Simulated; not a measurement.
# What is wrong with this input? (Ti6O)

Someone meant to compute Ti6O with PBE, plane waves and PAW and wrote this input.

```yaml
crystal:
  lattice:
    - [5.1299998608, 0.0, 0.0]
    - [-2.5649999304, 4.4427102009, 0.0]
    - [0.0, 0.0, 4.74]
  atoms:
    - { symbol: Ti, position: [0.333, 0.0, 0.25] }
    - { symbol: Ti, position: [0.0, 0.333, 0.25] }
    - { symbol: Ti, position: [0.667, 0.667, 0.25] }
    - { symbol: Ti, position: [0.0, 0.667, 0.75] }
    - { symbol: Ti, position: [0.667, 0.0, 0.75] }
    - { symbol: Ti, position: [0.333, 0.333, 0.75] }
    - { symbol: O, position: [0.0, 0.0, 0.0] }
basis:
  ecutwfc: 420
kpoints:
  mp_grid: { grid: [12, 12, 8] }
hamiltonian:
  xc: pbe
scf:
  occupations: { method: gaussian, width: 0.1 }
  max_iter: 2
output:
  forces: true
  stress: true
  eigenvalues: true
```

Command:

```bash
dft run input.yaml --threads 2 --pin off --max-ram 5120MiB --backend cpu --events-out ev --progress --plain --runs-dir out
```

Output, shortened (HF is the Harris–Foulkes energy, dr2 the density residual in eV):

```text
Pseudopotential: Ti, paw, valence charge 12, recommended cutoff 420 eV (normal)
Pseudopotential: O, paw, valence charge 6, recommended cutoff 420 eV (normal)
Crystal: 7 atoms, lattice volume = 108.030 Å³
Basis set: ecut = 420 eV, 2097 PW (Γ), exchange–correlation on 72×72×64 points (8 copies of the dense FFT grid, shifted against one another)
Bands: 47, of which v1, the nominal top of the filled ones, is band 39 counted from 1 (38 counted from 0)
Symmetry: 12 space group operations
Space group: P-31m (ITA 162), of the structure as read, at distance tolerance 4.8e-5 Å
k-points: 131 of 1152
Initial density: superposition of atomic densities, corrected by the library's trained network
SCF iter   1: HF=-15568.567812 eV  Δρ=5.77e-3  dr2=3.05e-2
SCF iter   2: HF=-15568.564159 eV  Δρ=2.71e-3  dr2=8.26e-3
Error: did not converge after 2 iterations: dr2 = 8.26e-3 (threshold 1.00e-7), under the density mixer `msr1`, which `scf.mixing.algorithm: auto` chose by the deck's other keys (type `scf.mixing.algorithm: msr1` to keep it); raise `scf.max_iter`, which need not help a stalled SCF …
```

Problem. What is the cause?
A. A total moment locked at a wrong value
B. Too few SCF iterations allowed
C. A relaxation cut at too few steps
D. Starting moments far too small
E. A Hubbard U on a shell that the atom lacks

Solution. B. The limit came before the density residual met its threshold. The cure is a higher or no limit.

Fix:

```diff
 scf:
-  max_iter: 2
```

With the mended input the run converges and gives a pressure of -0.23 GPa, a largest force of 0.486 eV/Å, no gap.

Time of the mended run: 50 s on 2 threads of Intel(R) Xeon(R) Processor @ 2.50GHz (Skylake/Cascade Lake), with other jobs on the host, peak memory 0.73 GiB.